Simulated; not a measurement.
## YbTlS2 under changes of volume

One of the cells (24.477 Å³/atom); the others are scaled copies at fixed shape and fractional positions:

```xyz
4
Lattice="2.0458 1.1812 6.7526 -2.0458 1.1812 6.7526 0.0000 -2.3623 6.7526" Properties=species:S:1:pos:R:3 pbc="T T T"
Tl    0.0000    0.0000   10.1289
Yb    0.0000    0.0000    0.0000
S     0.0000    0.0000   15.0372
S     0.0000    0.0000    5.2207
```

The cell is a database's computed one.

| Property | Result |
| --- | --- |
| Program | unnamed code |
| Functional | PBEsol |
| Potentials or basis | built-in PAW |
| Cutoff | 420 eV (not typed: the program's choice for these potentials) |
| k mesh | 8 × 8 × 8 |
| Occupations | fermi-dirac, width 0.05 eV |
| Spin | collinear spin, ferromagnetic start |
| Starting moments | [0.0, 1.0, 0.0, 0.0] μB |

| volume (Å³/atom) | energy over the lowest point (meV/atom) | pressure (GPa) | moment (μB per cell) | largest force (eV/Å) |
| --- | --- | --- | --- | --- |
| 23.008 | 2.00 | 1.4 | 0.37 | 0.722 |
| 23.497 | 0.00 | 0.1 | 0.38 | 0.751 |
| 23.987 | 1.76 | -1.1 | 0.39 | 0.777 |
| 24.477 | ? | ? | ? | ? |
| 24.966 | 15.04 | -3.1 | 0.41 | 0.825 |
| 25.456 | 25.89 | -3.9 | 0.42 | 0.846 |
| 25.945 | 39.15 | -4.7 | 0.42 | 0.866 |

What does the run at 24.477 Å³/atom give?

Energy over the lowest point 6.89 meV/atom; pressure -2.1 GPa; moment 0.40 μB per cell; largest force 0.802 eV/Å.

Worked out: A Birch-Murnaghan fit of order 3 (a polynomial in V^(-2/3)) to the other rows has its minimum at 23.50 Å³/atom with B0 = V·E''(V) = 59 GPa and B' = 4.3 at fixed shape and positions, which overstates the stiffness. It gives 6.90 meV/atom at 24.477 Å³/atom, against the run's 6.89, and -dE/dV = -2.2 GPa, against -2.1. A straight line through the other rows of the moment, of slope 0.0182 μB per Å³/atom, gives 0.40 μB, against the run's 0.40.

Energies are extrapolated to zero smearing.

Caveats: without U or exact exchange the f levels are misplaced, which can close gaps and shift moments and volumes; the PAW data sets come from PBE, with cores solved anew for the run's functional, which leaves a small shift of forces and pressure.

Time and hardware: 7 timed runs behind this (PBEsol single point; inputs of 4 atoms) needed 24 to 37 s of wall time each (median 33 s), on one thread of Intel Xeon at 2.3 GHz. Launch command: `dft run input.yaml --threads 1 --pin off --max-ram 3584MiB --backend cpu --events-out ev --progress --plain --runs-dir out`. The hosts were shared, so the times are rough. The program was a development build.
